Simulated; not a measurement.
## LaSe: elastic constants with PBEsol

LaSe:

```
La Se
1.0
     0.00000    3.03000    3.03000
     3.03000    0.00000    3.03000
     3.03000    3.03000    0.00000
La Se
1 1
Direct
  0.00000 0.00000 0.00000
  0.50000 0.50000 0.50000
```

```yaml
Program: an electronic-structure code
Task: elastic constants
Functional: PBEsol
Potentials_or_basis: all-electron LAPW, scalar-relativistic
Cutoff: 186 eV (chosen from the basis error)
Basis_error_allowed: 0.001 eV/atom
k_mesh: 6 × 6 × 6
Occupations: fermi-dirac, width 0.05 eV
Spin: no spin polarisation
```

| Item | Value |
| --- | --- |
| Pressure | -1.5 GPa |
| Band gap on the k mesh | none (metal or under the smearing width) |
| Clamped-ion elastic constants C11, C12, C44 | 175, 18, 15 GPa |
| Voigt bulk modulus | 70 GPa |

Levels at points of the mesh, in eV from the Fermi level:
| k point | band 24 | band 25 | band 26 | band 27 | band 28 | band 29 |
| --- | --- | --- | --- | --- | --- | --- |
| (0.00, 0.00, 0.00) | -3.00 | -3.00 | -3.00 | 0.02 | 0.02 | 0.02 |
| (0.00, 0.00, -0.50) | -5.71 | -4.54 | -4.54 | 0.86 | 1.23 | 1.23 |
| (0.00, -0.50, -0.50) | -3.78 | -3.18 | -3.18 | -1.88 | 1.37 | 1.38 |

Elastic tensor in Voigt notation (GPa, ions clamped, in the Cartesian axes of the cell as first typed):
```
175  18  18   0   0   0
 18 175  18   0   0   0
 18  18 175   0   0   0
  0   0   0  15   0   0
  0   0   0   0  15   0
  0   0   0   0   0  15
```

It took 29 s on 2 threads of Arm Neoverse V1, with other jobs on the host, peak memory 0.35 GiB.

Caveat: the k mesh is thin for a metal, which can move the energy by tens of meV per atom; a metal's response needs a denser mesh; elastic constants of metals need much finer meshes, so these are rough. The run has no spin-orbit coupling, so splittings on La are missing.
